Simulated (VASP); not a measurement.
# BeTe (F-43m) in VASP: notebook, part 2 of 2

VASP 6.6.1. Earlier steps stand in the parts before.

## 5. Equation of state, PBEsol, 20.83 Å³/atom (volume scaled by 0.98)

File INCAR:

```
  PREC = Accurate
  ENCUT = 520
  EDIFF = 1E-7
  ISMEAR = -1
  SIGMA = 0.05
  LREAL = False
  LASPH = True
  NELM = 80
  ALGO = Normal
  ISIF = 2
  LWAVE = False
  LCHARG = False
  GGA = PS
  NBANDS = 11
```

File KPOINTS:

```
regular mesh
0
Gamma
  8 8 8
```

File POSCAR:

```
BeTe
1.0
    0.0000000000      2.7514088358      2.7514088358
    2.7514088358      0.0000000000      2.7514088358
    2.7514088358      2.7514088358      0.0000000000
Te Be
1 1
Direct
    0.7500000000      0.7500000000      0.7500000000
    0.0000000000      0.0000000000      0.0000000000
```

Launch:

```bash
$ cat potpaw_PBE.64/Te/POTCAR potpaw_PBE.64/Be/POTCAR > POTCAR
$ mpirun -np 1 vasp_std > vasp.out
```

It took 18 s on 1 thread of Intel Xeon Platinum 8488C (Sapphire Rapids), shared host; peak memory 0.17 GiB.

Results (log left out):

```
Free energy            : -8.1856 eV
Pressure               : 4.0 GPa
Band gap on the k mesh : 1.67 eV, indirect (least direct gap 3.53 eV)
```

Caveat: the PAW data sets were made with another functional, which shifts forces and pressure a little; spin-orbit coupling is left out, which moves the levels of the heavy elements.

## 6. Equation of state, PBEsol, 21.68 Å³/atom (volume scaled by 1.02)

INCAR is that of step 5.

KPOINTS is that of step 5.

File POSCAR:

```
BeTe
1.0
    0.0000000000      2.7883449055      2.7883449055
    2.7883449055      0.0000000000      2.7883449055
    2.7883449055      2.7883449055      0.0000000000
Te Be
1 1
Direct
    0.7500000000      0.7500000000      0.7500000000
    0.0000000000      0.0000000000      0.0000000000
```

Potentials or basis: VASP PAW PBE potentials, release 64 (Te, Be).

Launch:

```bash
$ cat potpaw_PBE.64/Te/POTCAR potpaw_PBE.64/Be/POTCAR > POTCAR
$ mpirun -np 1 vasp_std > vasp.out
```

It took 19 s on 1 thread of Intel Xeon Platinum 8488C (Sapphire Rapids), shared host; peak memory 0.17 GiB.

The run converged. Its results:

```yaml
Free_energy: -8.2129 eV
Pressure: 1.2 GPa
Band_gap_on_the_k_mesh: 1.78 eV, indirect (least direct gap 3.57 eV)
```

Caveat: the PAW data sets were made with another functional, which shifts forces and pressure a little; spin-orbit coupling is left out, which moves the levels of the heavy elements.

## 7. Equation of state, PBEsol, 22.10 Å³/atom (volume scaled by 1.04)

INCAR is that of step 6.

KPOINTS is that of step 6.

File POSCAR:

```
BeTe
1.0
    0.0000000000      2.8064515486      2.8064515486
    2.8064515486      0.0000000000      2.8064515486
    2.8064515486      2.8064515486      0.0000000000
Te Be
1 1
Direct
    0.7500000000      0.7500000000      0.7500000000
    0.0000000000      0.0000000000      0.0000000000
```

Launch:

```bash
$ cat potpaw_PBE.64/Te/POTCAR potpaw_PBE.64/Be/POTCAR > POTCAR
$ mpirun -np 1 vasp_std > vasp.out
```

Run time: 14 s. Hardware: 1 thread of Intel Xeon Platinum 8488C (Sapphire Rapids), shared host; peak memory 0.17 GiB.

The run converged. Its results:

| Property | Result |
| --- | --- |
| Free energy | -8.2160 eV |
| Pressure | 0.0 GPa |
| Band gap on the k mesh | 1.83 eV, indirect (least direct gap 3.59 eV) |

Caveat: the PAW data sets were made with another functional, which shifts forces and pressure a little; spin-orbit coupling is left out, which moves the levels of the heavy elements.

## 8. Equation of state, PBEsol, 22.53 Å³/atom (volume scaled by 1.06)

INCAR is that of step 7.

KPOINTS is that of step 7.

File POSCAR:

```
BeTe
1.0
    0.0000000000      2.8243275181      2.8243275181
    2.8243275181      0.0000000000      2.8243275181
    2.8243275181      2.8243275181      0.0000000000
Te Be
1 1
Direct
    0.7500000000      0.7500000000      0.7500000000
    0.0000000000      0.0000000000      0.0000000000
```

Launch:

```bash
$ cat potpaw_PBE.64/Te/POTCAR potpaw_PBE.64/Be/POTCAR > POTCAR
$ mpirun -np 1 vasp_std > vasp.out
```

It took 16 s on 1 thread of Intel Xeon Platinum 8488C (Sapphire Rapids), shared host; peak memory 0.17 GiB.

Results (log left out):

```
Free energy            : -8.2129 eV
Pressure               : -1.1 GPa
Band gap on the k mesh : 1.88 eV, indirect (least direct gap 3.61 eV)
```

Caveat: the PAW data sets were made with another functional, which shifts forces and pressure a little; spin-orbit coupling is left out, which moves the levels of the heavy elements.

## 9. Equation of state, PBEsol

Potentials or basis: VASP PAW PBE potentials, release 64 (Te, Be).

This step only gathers the single runs of the series.

What came out:

```
Equilibrium volume                      : 22.10 Å³/atom
Bulk modulus                            : 60 GPa
Pressure derivative of the bulk modulus : 4.0
```

Energy against volume, from the lowest point:
| volume (Å³/atom) | energy (meV/atom) |
| --- | --- |
| 19.979 | 45.24 |
| 20.404 | 27.93 |
| 20.829 | 15.16 |
| 21.254 | 6.49 |
| 21.679 | 1.55 |
| 22.104 | 0.00 |
| 22.529 | 1.52 |

Caveat: the PAW data sets were made with another functional, which shifts forces and pressure a little.

## 10. Single point, PBE

File INCAR:

```
SYSTEM = BeTe
PREC = Accurate
ENCUT = 520
EDIFF = 1E-7
ISMEAR = -1
SIGMA = 0.05
LREAL = .False.
LASPH = .True.
NELM = 60
ALGO = Normal
ISIF = 2
LWAVE = .False.
LCHARG = .False.
GGA = PE
NBANDS = 11
```

File KPOINTS:

```
Automatic mesh
0
Gamma
  8 8 8
  0 0 0
```

File POSCAR:

```
BeTe
1.0
    0.0000000000      2.7700000000      2.7700000000
    2.7700000000      0.0000000000      2.7700000000
    2.7700000000      2.7700000000      0.0000000000
Te Be
1 1
Direct
    0.7500000000      0.7500000000      0.7500000000
    0.0000000000      0.0000000000      0.0000000000
```

Launch:

```bash
$ cat potpaw_PBE.64/Te/POTCAR potpaw_PBE.64/Be/POTCAR > POTCAR
$ mpirun -np 1 vasp_std > vasp.out
```

It took 8.5 s on 1 thread of Intel Xeon Platinum 8559C (Emerald Rapids), shared host; peak memory 0.17 GiB.

It converged, with:

- Free energy: -7.5848 eV
- Pressure: 4.5 GPa
- Band gap on the k mesh: 1.85 eV, indirect (least direct gap 3.56 eV)

Levels at points of the mesh, in eV from the valence-band top:
```
           k point  band 1  band 2  band 3  band 4  band 5  band 6  band 7  band 8
(0.00, 0.00, 0.00)  -12.63    0.00    0.00    0.00    3.56    3.56    3.56    4.19
(0.50, 0.00, 0.00)  -11.16   -5.87   -1.22   -1.22    3.21    4.56    4.56    7.79
(0.50, 0.50, 0.00)  -10.62   -5.39   -2.84   -2.84    1.85    2.59   10.02   10.02
```

Caveat: spin-orbit coupling is left out, which moves the levels of the heavy elements. A k mesh can miss the band edges.

## 11. Single point, PBE (atoms moved at random, drawn with an rms of 0.05 Å)

File INCAR:

```
SYSTEM = BeTe
  ALGO = Normal
  EDIFF = 1E-7
  ENCUT = 520
  GGA = PE
  ISIF = 2
  ISMEAR = -1
  LASPH = .True.
  LCHARG = .True.
  LELF = .True.
  LREAL = .False.
  LVHAR = .True.
  LWAVE = .False.
  NBANDS = 11
  NELM = 80
  PREC = Accurate
  SIGMA = 0.05
```

File KPOINTS:

```
k-points
0
Gamma
  8 8 8
  0 0 0
```

File POSCAR:

```
BeTe
1.0
    0.0000000000      2.7700000000      2.7700000000
    2.7700000000      0.0000000000      2.7700000000
    2.7700000000      2.7700000000      0.0000000000
Te Be
1 1
Direct
    0.7537510000      0.7580670000      0.7321250000
    0.0049720000     -0.0133140000      0.0019370000
```

Launch:

```bash
$ cat potpaw_PBE.64/Te/POTCAR potpaw_PBE.64/Be/POTCAR > POTCAR
$ mpirun -np 1 vasp_std > vasp.out
```

Run time: 70 s. Hardware: 1 thread of Intel Xeon Platinum 8559C (Emerald Rapids), shared host; peak memory 0.26 GiB.

It converged, with:

```yaml
Free_energy: -7.5598 eV
Pressure: 4.6 GPa
Largest_force: 0.618 eV/Å
Band_gap_on_the_k_mesh: 1.58 eV, indirect (least direct gap 3.16 eV)
```

Forces in eV/Å, atoms in the order of the input:
```
Te   0.043  0.445 -0.427
Be  -0.043 -0.445  0.427
```

Stress tensor (GPa, compression positive):
```
 4.71  1.29 -1.34
 1.29  4.60 -0.12
-1.34 -0.12  4.61
```

Levels at points of the mesh, in eV from the valence-band top:
| k point | band 2 | band 3 | band 4 | band 5 | band 6 | band 7 |
| --- | --- | --- | --- | --- | --- | --- |
| (0.00, 0.00, 0.00) | -0.51 | -0.26 | 0.00 | 3.16 | 3.31 | 3.49 |
| (0.50, 0.00, 0.00) | -6.12 | -1.67 | -1.26 | 2.94 | 4.03 | 4.62 |
| (0.00, 0.50, 0.00) | -6.02 | -1.62 | -1.39 | 2.91 | 4.06 | 4.39 |
| (0.00, 0.00, 0.50) | -6.21 | -1.56 | -1.32 | 3.00 | 4.22 | 4.58 |
| (0.50, 0.50, 0.50) | -6.12 | -1.67 | -1.26 | 2.94 | 4.02 | 4.62 |
| (0.50, 0.50, 0.00) | -5.64 | -3.16 | -3.01 | 1.58 | 2.34 | 9.68 |
| (0.00, 0.50, 0.50) | -5.65 | -3.09 | -3.06 | 1.58 | 2.33 | 9.77 |
| (0.50, 0.00, 0.50) | -5.64 | -3.16 | -3.01 | 1.58 | 2.35 | 9.67 |

Caveat: spin-orbit coupling is left out, which moves the levels of the heavy elements. A k mesh can miss the band edges.

## 12. Equation of state, PBE, 19.98 Å³/atom (volume scaled by 0.94)

File INCAR:

```
PREC = Accurate ; ENCUT = 520
EDIFF = 1E-7 ; ISMEAR = -1
SIGMA = 0.05 ; LREAL = F
LASPH = T ; NELM = 80
ALGO = Normal ; ISIF = 2
LWAVE = F ; LCHARG = F
GGA = PE ; NBANDS = 11
```

File KPOINTS:

```
Automatic mesh
0
Gamma
  8 8 8
```

File POSCAR:

```
BeTe
1.0
    0.0000000000      2.7134535211      2.7134535211
    2.7134535211      0.0000000000      2.7134535211
    2.7134535211      2.7134535211      0.0000000000
Te Be
1 1
Direct
    0.7500000000      0.7500000000      0.7500000000
    0.0000000000      0.0000000000      0.0000000000
```

Potentials or basis: VASP PAW PBE potentials, release 64 (Te, Be).

Launch:

```bash
$ cat potpaw_PBE.64/Te/POTCAR potpaw_PBE.64/Be/POTCAR > POTCAR
$ mpirun -np 1 vasp_std > vasp.out
```

Wall time 11 s (1 thread of Intel Xeon Platinum 8559C (Emerald Rapids), shared host); peak memory 0.17 GiB.

Results (log left out):

```
Free energy            : -7.4750 eV
Pressure               : 9.6 GPa
Band gap on the k mesh : 1.68 eV, indirect (least direct gap 3.50 eV)
```

Caveat: spin-orbit coupling is left out, which moves the levels of the heavy elements.

## 13. Equation of state, PBE, 20.40 Å³/atom (volume scaled by 0.96)

File INCAR:

```
PREC     = Accurate       # precision mode
ENCUT    = 520            # plane-wave cutoff, eV
EDIFF    = 1E-7           # SCF threshold, eV
ISMEAR   = -1             # smearing method
SIGMA    = 0.05           # smearing width, eV
LREAL    = F              # projectors in reciprocal space
LASPH    = T              # aspherical terms in the spheres
NELM     = 100            # most SCF steps
ALGO     = Normal         # electronic algorithm
ISIF     = 2              # what is computed and relaxed
LWAVE    = F              # write WAVECAR
LCHARG   = F              # write CHGCAR
GGA      = PE             # functional
NBANDS   = 11             # bands
```

KPOINTS is that of step 12.

File POSCAR:

```
BeTe
1.0
    0.0000000000      2.7325629784      2.7325629784
    2.7325629784      0.0000000000      2.7325629784
    2.7325629784      2.7325629784      0.0000000000
Te Be
1 1
Direct
    0.7500000000      0.7500000000      0.7500000000
    0.0000000000      0.0000000000      0.0000000000
```

Launch:

```bash
$ cat potpaw_PBE.64/Te/POTCAR potpaw_PBE.64/Be/POTCAR > POTCAR
$ mpirun -np 1 vasp_std > vasp.out
```

It took 11 s on 1 thread of Intel Xeon Platinum 8559C (Emerald Rapids), shared host; peak memory 0.16 GiB.

The run converged. Its results:

* Free energy: -7.5208 eV
* Pressure: 7.7 GPa
* Band gap on the k mesh: 1.74 eV, indirect (least direct gap 3.52 eV)

Caveat: spin-orbit coupling is left out, which moves the levels of the heavy elements.

## 14. Equation of state, PBE, 20.83 Å³/atom (volume scaled by 0.98)

File INCAR:

```
SYSTEM = BeTe
PREC = Accurate ; ENCUT = 520
EDIFF = 1E-7 ; ISMEAR = -1
SIGMA = 0.05 ; LREAL = .FALSE.
LASPH = .TRUE. ; NELM = 100
ALGO = Normal ; ISIF = 2
LWAVE = .FALSE. ; LCHARG = .FALSE.
GGA = PE ; NBANDS = 11
```

File KPOINTS:

```
Automatic mesh
0
G
  8 8 8
  0 0 0
```

File POSCAR:

```
BeTe
1.0
    0.0000000000      2.7514088358      2.7514088358
    2.7514088358      0.0000000000      2.7514088358
    2.7514088358      2.7514088358      0.0000000000
Te Be
1 1
Direct
    0.7500000000      0.7500000000      0.7500000000
    0.0000000000      0.0000000000      0.0000000000
```

Launch:

```bash
$ cat potpaw_PBE.64/Te/POTCAR potpaw_PBE.64/Be/POTCAR > POTCAR
$ mpirun -np 1 vasp_std > vasp.out
```

Run time: 12 s. Hardware: 1 thread of Intel Xeon Platinum 8559C (Emerald Rapids), shared host; peak memory 0.17 GiB.

It converged, with:

```yaml
Free_energy: -7.5571 eV
Pressure: 6.0 GPa
Band_gap_on_the_k_mesh: 1.79 eV, indirect (least direct gap 3.54 eV)
```

Caveat: spin-orbit coupling is left out, which moves the levels of the heavy elements.

## 15. Equation of state, PBE, 21.68 Å³/atom (volume scaled by 1.02)

File INCAR:

```
ALGO = Normal
EDIFF = 1E-7
ENCUT = 520
GGA = PE
ISIF = 2
ISMEAR = -1
LASPH = T
LCHARG = F
LREAL = F
LWAVE = F
NBANDS = 11
NELM = 80
PREC = Accurate
SIGMA = 0.05
```

File KPOINTS:

```
k-points
0
Gamma
  8 8 8
```

File POSCAR:

```
BeTe
1.0
    0.0000000000      2.7883449055      2.7883449055
    2.7883449055      0.0000000000      2.7883449055
    2.7883449055      2.7883449055      0.0000000000
Te Be
1 1
Direct
    0.7500000000      0.7500000000      0.7500000000
    0.0000000000      0.0000000000      0.0000000000
```

Potentials or basis: VASP PAW PBE potentials, release 64 (Te, Be).

Launch:

```bash
$ cat potpaw_PBE.64/Te/POTCAR potpaw_PBE.64/Be/POTCAR > POTCAR
$ mpirun -np 1 vasp_std > vasp.out
```

Wall time 12 s (1 thread of Intel Xeon Platinum 8559C (Emerald Rapids), shared host); peak memory 0.17 GiB.

Results (log left out):

| Quantity | Value |
| --- | --- |
| Free energy | -7.6046 eV |
| Pressure | 3.1 GPa |
| Band gap on the k mesh | 1.90 eV, indirect (least direct gap 3.58 eV) |

Caveat: spin-orbit coupling is left out, which moves the levels of the heavy elements.

## 16. Equation of state, PBE, 22.10 Å³/atom (volume scaled by 1.04)

File INCAR:

```
SYSTEM = BeTe
PREC = Accurate
ENCUT = 520
EDIFF = 1E-7
ISMEAR = -1
SIGMA = 0.05
LREAL = .FALSE.
LASPH = .TRUE.
NELM = 60
ALGO = Normal
ISIF = 2
LWAVE = .FALSE.
LCHARG = .FALSE.
GGA = PE
NBANDS = 11
```

File KPOINTS:

```
Automatic mesh
0
G
  8 8 8
  0 0 0
```

File POSCAR:

```
BeTe
1.0
    0.0000000000      2.8064515486      2.8064515486
    2.8064515486      0.0000000000      2.8064515486
    2.8064515486      2.8064515486      0.0000000000
Te Be
1 1
Direct
    0.7500000000      0.7500000000      0.7500000000
    0.0000000000      0.0000000000      0.0000000000
```

Launch:

```bash
$ cat potpaw_PBE.64/Te/POTCAR potpaw_PBE.64/Be/POTCAR > POTCAR
$ mpirun -np 1 vasp_std > vasp.out
```

Wall time 14 s (1 thread of Intel Xeon Platinum 8559C (Emerald Rapids), shared host); peak memory 0.17 GiB.

The run converged. Its results:

```
Free energy            : -7.6174 eV
Pressure               : 1.8 GPa
Band gap on the k mesh : 1.95 eV, indirect (least direct gap 3.60 eV)
```

Caveat: spin-orbit coupling is left out, which moves the levels of the heavy elements.

## 17. Equation of state, PBE, 22.53 Å³/atom (volume scaled by 1.06)

File INCAR:

```
PREC     = Accurate       # precision mode
ENCUT    = 520            # plane-wave cutoff, eV
EDIFF    = 1E-7           # SCF threshold, eV
ISMEAR   = -1             # smearing method
SIGMA    = 0.05           # smearing width, eV
LREAL    = False          # projectors in reciprocal space
LASPH    = True           # aspherical terms in the spheres
NELM     = 80             # most SCF steps
ALGO     = Normal         # electronic algorithm
ISIF     = 2              # what is computed and relaxed
LWAVE    = False          # write WAVECAR
LCHARG   = False          # write CHGCAR
GGA      = PE             # functional
NBANDS   = 11             # bands
```

File KPOINTS:

```
regular mesh
0
Gamma
  8 8 8
```

File POSCAR:

```
BeTe
1.0
    0.0000000000      2.8243275181      2.8243275181
    2.8243275181      0.0000000000      2.8243275181
    2.8243275181      2.8243275181      0.0000000000
Te Be
1 1
Direct
    0.7500000000      0.7500000000      0.7500000000
    0.0000000000      0.0000000000      0.0000000000
```

Launch:

```bash
$ cat potpaw_PBE.64/Te/POTCAR potpaw_PBE.64/Be/POTCAR > POTCAR
$ mpirun -np 1 vasp_std > vasp.out
```

Run time: 12 s. Hardware: 1 thread of Intel Xeon Platinum 8559C (Emerald Rapids), shared host; peak memory 0.16 GiB.

The run converged. Its results:

- Free energy: -7.6236 eV
- Pressure: 0.6 GPa
- Band gap on the k mesh: 2.00 eV, indirect (least direct gap 3.62 eV)

Caveat: spin-orbit coupling is left out, which moves the levels of the heavy elements.

## 18. Equation of state, PBE

Potentials or basis: VASP PAW PBE potentials, release 64 (Te, Be).

No new run: the results of the series are fitted here.

What came out:

```yaml
Equilibrium_volume: "22.77 Å³/atom (rough: see the caveat)"
Bulk_modulus: 57 GPa (rough)
```

Energy against volume, from the lowest point:
| volume (Å³/atom) | energy (meV/atom) |
| --- | --- |
| 19.979 | 74.29 |
| 20.404 | 51.41 |
| 20.829 | 33.26 |
| 21.254 | 19.42 |
| 21.679 | 9.49 |
| 22.104 | 3.13 |
| 22.529 | 0.00 |

Caveat: the minimum lies near or beyond the end of the volumes run. The run has no spin-orbit coupling, so splittings on Te are missing.

## 19. Overview

```csv
task,level,cell,ladder,gap on the mesh (eV),pressure (GPa)
single point,PBEsol,as given,free,1.73,2.5
equation of state,PBEsol,as given,free,-,-
single point,PBE,as given,-,1.85,4.5
single point,PBE,"atoms moved at random, drawn with an rms of 0.05 Å",-,1.58,4.6
equation of state,PBE,as given,-,-,-
```

Alike in all rows: potentials or basis VASP PAW PBE potentials, release 64 (Te, Be); no spin polarisation; k mesh 8 × 8 × 8; cutoff (eV) 520; smearing fermi-dirac 0.05 eV.

Caveats: spin-orbit coupling is left out, which moves the levels of the heavy elements (some runs); the PAW data sets were made with another functional, which shifts forces and pressure a little (some runs); the minimum lies near or beyond the end of the volumes run (some runs).

Total energies depend on the potentials used, so only differences within one code and one set of settings carry meaning.
